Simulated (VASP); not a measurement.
# InCl (Cmc2_1) in VASP: notebook, part 2 of 2

VASP 6.6.1.

## Step 4: Single point, r2SCAN

File INCAR:

```
SYSTEM = InCl
PREC = Accurate ; ENCUT = 520
EDIFF = 1E-6 ; ISMEAR = 0
SIGMA = 0.02 ; LREAL = .False.
LASPH = .True. ; NELM = 100
ALGO = Normal ; ISIF = 2
LWAVE = .False. ; LCHARG = .False.
METAGGA = R2SCAN ; LMIXTAU = .True.
```

File KPOINTS:

```
Automatic mesh
0
Gamma
  8 8 6
  0 0 0
```

File POSCAR:

```
InCl
1.0
    2.1246600000     -5.9454700000      0.0000000000
    2.1246600000      5.9454700000      0.0000000000
    0.0000000000      0.0000000000      4.3683100000
In Cl
2 2
Direct
    0.3925300000      0.6074600000      0.2575400000
    0.6074600000      0.3925300000      0.7575400000
    0.1546000000      0.8454000000      0.2584600000
    0.8454000000      0.1546000000      0.7584600000
```

Potentials or basis: VASP PAW PBE potentials, release 64 (In_d, Cl).

Started as:

```sh
cat potpaw_PBE.64/In_d/POTCAR potpaw_PBE.64/Cl/POTCAR > POTCAR
mpirun -np 1 vasp_std > vasp.out
```

OUTCAR:

```text
SYSTEM = InCl
   PREC = Accurate
   ENCUT = 520
   EDIFF = 1E-6
   ISMEAR = 0
   LREAL = .False.
   LASPH = .True.
   NELM = 100
   ISIF = 2
   METAGGA = R2SCAN

 ion  position               nearest neighbor table
   1  0.393  0.607  0.258-   3 2.83   4 3.10   4 3.10   4 3.10   4 3.10   2 3.36   2 3.36
   2  0.607  0.393  0.758-   4 2.83   3 3.10   3 3.10   3 3.10   3 3.10   1 3.36   1 3.36
   3  0.155  0.845  0.258-   1 2.83   2 3.10   2 3.10   2 3.10   2 3.10
   4  0.845  0.155  0.758-   2 2.83   1 3.10   1 3.10   1 3.10   1 3.10

  LATTYP: Found a base centered orthorhombic cell.
 ALAT       =     4.2493200000
 B/A-ratio  =     2.7983159658
[... 851 lines left out ...]
  -------------------------------------------------------------------------------------
  Total        0.9597486      0.8660547      0.9946327      0.0000000      0.0000000      0.0000054
  in kB       13.9331391     12.5729393     14.4395696      0.0000000      0.0000000      0.0000781
  external PRESSURE =      13.6485493 kB  Pullay stress =       0.0000000 kB

 VOLUME and BASIS-vectors are now :
 -----------------------------------------------------------------------------
  energy-cutoff  :      520.00
  volume of cell :      110.36
      direct lattice vectors                 reciprocal lattice vectors
     2.124660000 -5.945470000  0.000000000     0.235331771 -0.084097641  0.000000000
     2.124660000  5.945470000  0.000000000     0.235331771  0.084097641  0.000000000
     0.000000000  0.000000000  4.368310000     0.000000000  0.000000000  0.228921482

 POSITION                                       TOTAL-FORCE (eV/Angst)
 -----------------------------------------------------------------------------------
      2.12464      1.27786      1.12501         0.000013     -0.023601      0.000922
      2.12464     -1.27786      3.30917         0.000013      0.023601      0.000922
      2.12466      4.10713      1.12903        -0.000013     -0.075581     -0.000922
      2.12466     -4.10713      3.31319        -0.000013      0.075581     -0.000922
 -----------------------------------------------------------------------------------
    total drift:                               -0.000002     -0.000000      0.000800

  FREE ENERGIE OF THE ION-ELECTRON SYSTEM (eV)
  ---------------------------------------------------
  free  energy   TOTEN  =       -61.0509722520 eV

  energy  without entropy=      -61.0509722520  energy(sigma->0) =      -61.05097225
```

OSZICAR:

```text
N       E                     dE             d eps       ncg     rms          rms(c)
DAV:   1     0.332278437934E+03    0.33228E+03   -0.19691E+04  5472   0.195E+03
DAV:   2    -0.181179441996E+02   -0.35040E+03   -0.34514E+03  5856   0.454E+02
DAV:   3    -0.680230945582E+02   -0.49905E+02   -0.49086E+02  7416   0.171E+02
[... 18 lines left out ...]
DAV:  22    -0.610509644312E+02   -0.28246E-04   -0.20885E-05  6376   0.401E-02    0.166E-02
DAV:  23    -0.610509663297E+02   -0.18984E-05   -0.15811E-05  5616   0.370E-02    0.237E-02
DAV:  24    -0.610509702755E+02   -0.39458E-05   -0.26294E-06  4536   0.163E-02    0.200E-02
DAV:  25    -0.610509720779E+02   -0.18024E-05   -0.22162E-06  4328   0.148E-02    0.161E-02
DAV:  26    -0.610509722520E+02   -0.17416E-06   -0.22598E-07  2888   0.628E-03
   1 F= -.61050972E+02 E0= -.61050972E+02  d E =-.176421E-17
```

stdout:

```text
POSCAR found type information on POSCAR InCl
 POSCAR found :  2 types and       4 ions
 scaLAPACK will be used
 -----------------------------------------------------------------------------
|                                                                             |
|                                                                             |
|     You enforced a specific xc type in the INCAR file but a different       |
|     I HOPE YOU KNOW WHAT YOU ARE DOING!                                     |
|                                                                             |
 -----------------------------------------------------------------------------

 LDA part: xc-table for (None), standard interpolation
 POSCAR, INCAR and KPOINTS ok, starting setup
 FFT: planning ... GRIDC
 FFT: planning ... GRID_SOFT
 FFT: planning ... GRID
 WAVECAR not read
 entering main loop
```

Run time: 20 min. Hardware: 1 thread of AMD EPYC 9R45 (Zen 5), shared host; peak memory 0.43 GiB.

Results:

| Item | Value |
| --- | --- |
| Free energy | -61.0510 eV |
| Pressure | 1.4 GPa |
| Largest force | 0.076 eV/Å |
| Band gap on the k mesh | 1.02 eV, indirect (least direct gap 1.34 eV) |

Forces in eV/Å, atoms in the order of the input:
```
In   0.000 -0.024  0.001
In   0.000  0.024  0.001
Cl   0.000 -0.076 -0.001
Cl   0.000  0.076 -0.001
```

Levels at points of the mesh, in eV from the valence-band top:
```csv
k point,band 16,band 17,band 18,band 19,band 20,band 21,band 22,band 23,band 24
"(0.00, 0.00, 0.00)",-4.57,-4.25,-3.76,-3.66,-1.40,3.50,4.25,4.37,4.83
"(0.50, 0.00, 0.00)",-3.87,-3.83,-3.74,-2.06,-0.09,1.56,2.34,2.73,3.52
"(0.50, 0.50, 0.00)",-4.37,-3.86,-3.59,-2.11,-1.85,2.04,3.66,4.84,5.05
"(0.00, 0.00, 0.50)",-4.40,-3.71,-3.71,-1.46,-1.46,2.26,2.26,3.82,3.82
"(0.50, 0.00, 0.50)",-4.76,-4.45,-4.45,-2.44,-2.44,2.78,2.78,3.81,3.81
"(0.50, 0.50, 0.50)",-3.74,-3.61,-3.61,-1.38,-1.38,1.83,1.83,4.21,4.21
```

Caveat: the PAW data sets were made with another functional, which shifts forces and pressure a little; spin-orbit coupling is left out, which moves the levels of the heavy elements.

## Step 5: Overview

```tsv
level	potentials or basis	cutoff (eV)	smearing	further INCAR settings	gap on the mesh (eV)	pressure (GPa)
PBEsol	VASP PAW PBE potentials, release 64 (In_d, Cl)	520	gaussian 0.5 eV	ALGO = Fast; EDIFF = 1e-06	0.75	-0.1
PBEsol	VASP PAW PBE potentials, release 64 (In_d, Cl_h)	900	gaussian 0.02 eV	ALGO = Fast; EDIFF = 1e-06	0.75	0.0
r2SCAN	VASP PAW PBE potentials, release 64 (In_d, Cl)	520	gaussian 0.02 eV	ALGO = Normal; EDIFF = 1e-06	1.02	1.4
```

Alike in all rows: task single point; no spin polarisation; cell as given; k mesh 8 × 8 × 6.

Caveats: the PAW data sets were made with another functional, which shifts forces and pressure a little; spin-orbit coupling is left out, which moves the levels of the heavy elements.

Total energies depend on the potentials used, so only differences within one code and one set of settings carry meaning.
